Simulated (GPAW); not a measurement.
The system is GaP.

```xyz
4
Lattice="3.8417 0.0000 0.0000 -1.9209 3.3270 0.0000 0.0000 0.0000 6.3329" Properties=species:S:1:pos:R:3 pbc="T T T"
Ga    0.0000    2.2180    0.0003
Ga    1.9209    1.1090    3.1668
P     0.0000    2.2180    2.3682
P     1.9209    1.1090    5.5346
```

Measurements of this composition are mostly on another form, of space group No. 216.

Base run:

- Program: GPAW 26.7.0
- Functional: M06-L
- Potentials or basis: GPAW PAW data sets (gpaw-data 1.2.1)
- Cutoff: 600 eV
- Basis: pw
- k mesh: 6 × 6 × 3
- Occupations: fermi-dirac, width 0.05 eV
- Spin: spin-orbit coupling, no magnetisation

Its results: band gap on the k mesh 1.75 eV, indirect (least direct gap 1.81 eV); largest force 0.041 eV/Å.

Q: The run is repeated on the same cell with these changes: functional from M06-L to optPBE-vdW; soc after scf from second variation without the xc potential to second variation. What comes out?

A: Band gap on the k mesh 1.44 eV, direct; largest force 0.029 eV/Å.

Caveats: spin-orbit coupling was added after a scalar SCF, so levels and gaps hold it while energy, forces, pressure and moments don't; this program's spin-orbit splittings come out too wide for heavy elements; the PAW data sets were made with another functional, which shifts forces and pressure a little.

Wall time of the runs with 4 atoms in the input: optPBE-vdW band structure, 81 s; M06-L band structure, 5 min. They ran on one thread of Arm Neoverse V1. Each time covers all that its run computed. The hosts were shared with other jobs.
